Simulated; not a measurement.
Input for the program (plane-wave DFT, PAW):

```yaml
crystal:
  lattice:
    - [1.758731046, -2.5106458515, 0.0]
    - [1.758731046, 2.5106458515, 0.0]
    - [0.0, 0.0, 4.9851059111]
  atoms:
    - { symbol: Li, position: [0.0, 0.0, 0.0] }
    - { symbol: Mg, position: [0.5, 0.5, 0.5] }
basis:
  ecutwfc: 500
kpoints:
  mp_grid: { grid: [14, 14, 10] }
hamiltonian:
  xc: r2scan
scf:
  occupations: { method: gaussian, width: 0.1 }
output:
  forces: true
  stress: true
  eigenvalues: true
  populations: true
```

Run as
```bash
dft run input.yaml --threads 1 --pin off --max-ram 1331MiB --backend cpu --events-out ev --progress --plain --runs-dir out
```

Level of theory: DFT r2SCAN, scalar-relativistic, plane waves, PAW.

Abridged output:

```
Pseudopotentials: kind: paw
Pseudopotential: Li, paw, valence charge 3, recommended cutoff 500 eV (meta_gga)
Pseudopotential: Mg, paw, valence charge 10, recommended cutoff 500 eV (meta_gga)
Functional definition: r2SCAN
Crystal: 2 atoms, lattice volume = 44.024 Å³
Basis set: ecut = 500 eV, 1113 PW (Γ), exchange–correlation on 96×96×160 points (64 copies of the dense FFT grid, shifted against one another)
Bands: 11, of which v1, the nominal top of the filled ones, is band 7 counted from 1 (6 counted from 0)
Symmetry: 8 space group operations
Space group: Cmmm (ITA 65), of the structure as read, at distance tolerance 3.5e-5 Å
k-points: 342 of 1960
Initial density: superposition of atomic densities (neutral atoms: chi_scale 0, normalization atom), corrected by the library's trained network
Initial wavefunctions: pseudopotential atomic-orbital guess
Functional: x = r2scan, c = r2scan; τ floored in thin density (d = 2e-4 eV/Å³)
SCF iter   1: F=—  HF=-2131.591482 eV  |F-HF|=—  |Δ(HF+E_count)|=         —  Δρ=5.69e-3  dr2=5.04e-3  dr2_τ=6.00e-4  ethr=1.77e-3  ⟨swp⟩=5.0  Hψ=22775  notcnv=0
SCF iter   2: F=—  HF=-2131.596051 eV  |F-HF|=—  |Δ(HF+E_count)|=   4.57e-3  Δρ=2.35e-3  dr2=1.90e-3  dr2_τ=4.31e-5  ethr=3.88e-5  ⟨swp⟩=2.0  Hψ=10142  notcnv=0  defer=118
SCF iter   3: F=—  HF=-2131.596322 eV  |F-HF|=—  |Δ(HF+E_count)|=   2.70e-4  Δρ=6.32e-4  dr2=3.08e-4  dr2_τ=2.65e-6  ethr=1.46e-5  ⟨swp⟩=2.8  Hψ=5904  notcnv=0  defer=118
SCF iter   4: F=—  HF=-2131.596295 eV  |F-HF|=—  |Δ(HF+E_count)|=   2.64e-5  Δρ=2.45e-4  dr2=2.02e-5  dr2_τ=6.32e-7  ethr=2.37e-6  ⟨swp⟩=1.6  Hψ=3877  notcnv=0  defer=118
SCF iter   5: F=—  HF=-2131.596311 eV  |F-HF|=—  |Δ(HF+E_count)|=   1.58e-5  Δρ=2.43e-5  dr2=6.85e-7  dr2_τ=6.84e-9  ethr=1.56e-7  ⟨swp⟩=2.0  Hψ=4170  notcnv=0  defer=118
SCF iter   6: F=-2131.596311 eV  HF=-2131.596311 eV  |F-HF|=1.13e-8  |Δ(HF+E_count)|=   1.01e-7  Δρ=2.98e-6  dr2=1.73e-8  dr2_τ=1.40e-10  ethr=7.69e-10  ⟨swp⟩=7.0  Hψ=18808  notcnv=0
SCF 1 converged in 6 iterations: F = -2131.596311 eV  dr2 = 1.73e-8
SCF converged after 6 iterations
Free energy (F): -2131.596311 eV
Harris-Foulkes:  -2131.596311 eV  (|F-HF|=1.13e-8)
Internal energy: -2131.593368 eV  (E = F + TS)
E sigma→0 (E₀):  -2131.594839 eV
Entropy (-TS):   -0.002943 eV (-1.472 meV/atom)
Fermi energy:    3.220635 eV
--- Per-component energies (eV) ---
  E_band       = -482.541721
  E_kinetic    = 95.109579
  E_local      = -1935.474572  (includes V_loc(G=0)·N_el)
  E_nonlocal   = 62.620605
  E_hartree    = 701.536071
  E_xc         = -35.819845
  E_vxc        = -51.783801  (∫ρ·V_xc dr)
  E_paw        = -318.174308  (= ΣΔE_a)
  E_vpaw       = -59.423212  (= ΣTr[D̂ρ^β])
  E_aug_tail   = -0.000101  (compensation charges beyond the density's cutoff)
  E_vtau       = 3.339691  (kinetic-family band-sum trace: ∫τ·v_τ [+ j·A + Jᵃ·Aᵃ] dr)
  E_ewald      = -701.364588
  E_core_change = -0.026208  (= ΣΔE_core)
  E_smearing   = -0.002943  (= −TS)
--- Forces (eV/Å), atoms counted from 1 ---
  atom   1  Li     0.00000000     0.00000000     0.00000000
  atom   2  Mg     0.00000000     0.00000000     0.00000000
--- Stress (GPa, compression-positive) ---
       -1.175231       0.000000       0.000000
        0.000000      -0.916998       0.000000
        0.000000       0.000000      -1.046904
  P = ⅓ Tr σ = -1.0464 GPa (-10.464 kbar)
--- Band table (eV; the first three rows and the last of 342) ---
  k-point 0: bands = ["-75.6875", "-44.6753", "-40.7910", "-40.7706", "-40.7609", "-2.6680", "2.6666", "4.8040", "14.0897", "14.1783", "15.2502"]
  k-point 1: bands = ["-75.6875", "-44.6753", "-40.7910", "-40.7706", "-40.7609", "-2.6245", "2.2469", "5.3496", "14.1400", "14.2165", "15.3086"]
  k-point 2: bands = ["-75.6875", "-44.6753", "-40.7910", "-40.7706", "-40.7609", "-2.4993", "1.5084", "6.4693", "14.2885", "14.3236", "15.4830"]
  k-point 341: bands = ["-75.6840", "-44.6629", "-40.7956", "-40.7859", "-40.7850", "3.7044", "4.5643", "4.5695", "6.5776", "9.9417", "10.0835"]
--- Löwdin populations: 2 sites ---
  site symbol q [e]
     0     Li      3.0484
     1     Mg      9.3205
  spilling = 0.048551 (of n_electrons = 13.000000)
```

Self-consistency was reached.

The r2SCAN single point behind this (2 atoms in its input) took 44 s (wall time) on one thread (processor not recorded). The program was a development build.
